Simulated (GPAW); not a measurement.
TlCl:

```
Tl Cl
1.0
     3.83400    0.00000    0.00000
     0.00000    3.83400    0.00000
     0.00000    0.00000    3.83400
Tl Cl
1 1
Direct
  0.00000 0.00000 0.00000
  0.50000 0.50000 0.50000
```

| Property | Result |
| --- | --- |
| Program | GPAW 26.7.0 |
| Task | relaxation of cell and atoms |
| Functional | RPBE |
| Potentials or basis | the program's PAW data sets (release 1.2.1) made for this functional |
| Cutoff | 600 eV |
| Basis | pw |
| k mesh | 7 × 7 × 7 |
| Occupations | fermi-dirac, width 0.05 eV |
| Spin | no spin polarisation |

At the start: pressure 3.4 GPa; volume 28.18 Å³/atom.

Q: Where does the relaxation end?

A: Over 4 steps the energy falls by 43.5 meV/atom and the volume is 32.66 Å³/atom (+15.9 %); space group Pm-3m (No. 221, to 0.05 Å).

Step by step:
| step | energy change (eV) | largest force (eV/Å) | pressure (GPa) | volume (Å³) |
| --- | --- | --- | --- | --- |
| 1 | 0.0000 | 0.0000 | 3.37 | 56.36 |
| 2 | -0.0146 | 0.0000 | 2.99 | 57.08 |
| 3 | -0.0842 | 0.0000 | 0.44 | 63.87 |
| 4 | -0.0871 | 0.0000 | 0.08 | 65.31 |

Final structure:
```
Tl Cl
1.0
     4.02712    0.00000    0.00000
     0.00000    4.02712    0.00000
     0.00000    0.00000    4.02712
Tl Cl
1 1
Direct
  0.00000 0.00000 0.00000
  0.50000 0.50000 0.50000
```

Caveat: the real-space grid changes only in steps as the cell moves; the volume moved by over 15 % at a fixed basis, so the end points are rough; the volume moved by +16 % from the deposited cell, more than functionals usually miss.

Run time: the RPBE cell relaxation behind this (2 atoms in its input) took 52 s of wall time on one thread of Intel Xeon at 2.7 GHz. The host was shared with other jobs, which can slow a run.
